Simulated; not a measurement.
## InSb: energy less free atoms and pressure against volume scale

Results calculated with an electronic-structure code, not measured. Periodic Kohn-Sham DFT of a crystal at fixed atoms, scaled to volume_scale times the given cell; pressure positive in compression, energy less spherical unpolarised free atoms, largest_vzz the field gradient of largest size among the nuclei.

The cell before it is scaled or strained (space group Pmmn, No. 59):
```
InSb
1.0
      5.3570     0.0000     0.0000
      0.0000     5.7120     0.0000
      0.0000     0.0000     3.0630
In Sb
2 2
Direct
  0.00000 0.00000 0.00000
  0.50000 0.50000 0.00000
  0.50000 0.00000 0.83500
  0.00000 0.50000 0.16500
```

Settings of every row: method all-electron LAPW; functional LDA; relativity scalar; k mesh 6x6x11; filling fermi-dirac; smearing width 0.08 eV; basis error target 1 meV/atom; nucleus gaussian.

Atom start moment: 0 on all atoms.

Limits: no spin-orbit coupling on heavy atoms.

| row | volume scale | V (Å³/atom) | energy less free atoms (eV/atom) | pressure (GPa) |
| --- | --- | --- | --- | --- |
| 1 | 0.94 | 22.025 | -3.7344 | 19.267 |
| 2 | 0.96 | 22.494 | -3.7865 | 16.428 |
| 3 | 0.98 | 22.963 | -3.8307 | 13.874 |
| 4 | 0.99 | 23.197 | -3.8502 | 12.693 |
| 5 | 1 | 23.431 | -3.8679 | 11.573 |
| 6 | 1.01 | 23.666 | -3.884 | 10.51 |
| 7 | 1.02 | 23.9 | -3.8987 | 9.5 |
| 8 | 1.04 | 24.369 | -3.9237 | 7.631 |
| 9 | 1.06 | 24.837 | ? | ? |

Question: what energy less free atoms and pressure should row 9 give?

Worked fit of energy less free atoms. Take u = (V_r/V)^(2/3) − 1 with V_r = 23.314 Å³ an atom, which is twice the finite (Eulerian) strain; such expansions in the strain, on which the Birch-Murnaghan equation of state is built, carry the rest volume and the bulk modulus. The shown rows have u = 0.03865, 0.02416, 0.01016, 0.00336, -0.00333, -0.00994, -0.01641, -0.02907. Least squares give energy less free atoms = −3.85922 + 2.6513 × u + 14.937 × u² eV/atom; a straight line predicts inner rows, each left out in turn, worse (root mean square 0.0051 against 7e-05 eV/atom). The rows lie off it by 0.0000, -0.0001, 0.0000, -0.0001, 0.0000, 0.0001, 0.0000, 0.0000. The withheld row has u = -0.04131, so the fit gives −3.85922 + 2.6513 × (-0.04131) + 14.937 × (-0.04131)² = -3.9433 eV/atom.

The calculation gave -3.9435 eV/atom. The fit lies 0.0002 eV/atom (0.096 % of the column's range) above it; its largest miss of a shown row is 0.0001 eV/atom. This row lies beyond the range of the fit.

Worked fit of pressure. Take u = (V_r/V)^(2/3) − 1 with V_r = 23.314 Å³ an atom, which is twice the finite (Eulerian) strain; such expansions in the strain, on which the Birch-Murnaghan equation of state is built, carry the rest volume and the bulk modulus. The shown rows have u = 0.03865, 0.02416, 0.01016, 0.00336, -0.00333, -0.00994, -0.01641, -0.02907. Least squares give pressure = 12.1264 + 167.48 × u + 445 × u² GPa; a straight line predicts inner rows, each left out in turn, worse (root mean square 0.15 against 0.0036 GPa). The rows lie off it by 0.003, -0.004, 0.000, -0.001, -0.001, 0.004, 0.002, -0.003. The withheld row has u = -0.04131, so the fit gives 12.1264 + 167.48 × (-0.04131) + 445 × (-0.04131)² = 5.967 GPa.

The calculation gave 5.945 GPa. The fit lies 0.022 GPa (0.17 % of the column's range) above it; its largest miss of a shown row is 0.004 GPa. This row lies beyond the range of the fit.

Timing: 9 timed runs behind this (inputs of 4 atoms) took 85 s to 3.2 min of wall time each (median 2.6 min), on one thread of various Arm Neoverse and Intel Xeon processors. Launch command: `dft run input.yaml --threads 1 --pin off --max-ram 6144MiB --backend cpu --events-out ev --progress --plain --runs-dir out`. The hosts were shared, and the program was a development build.
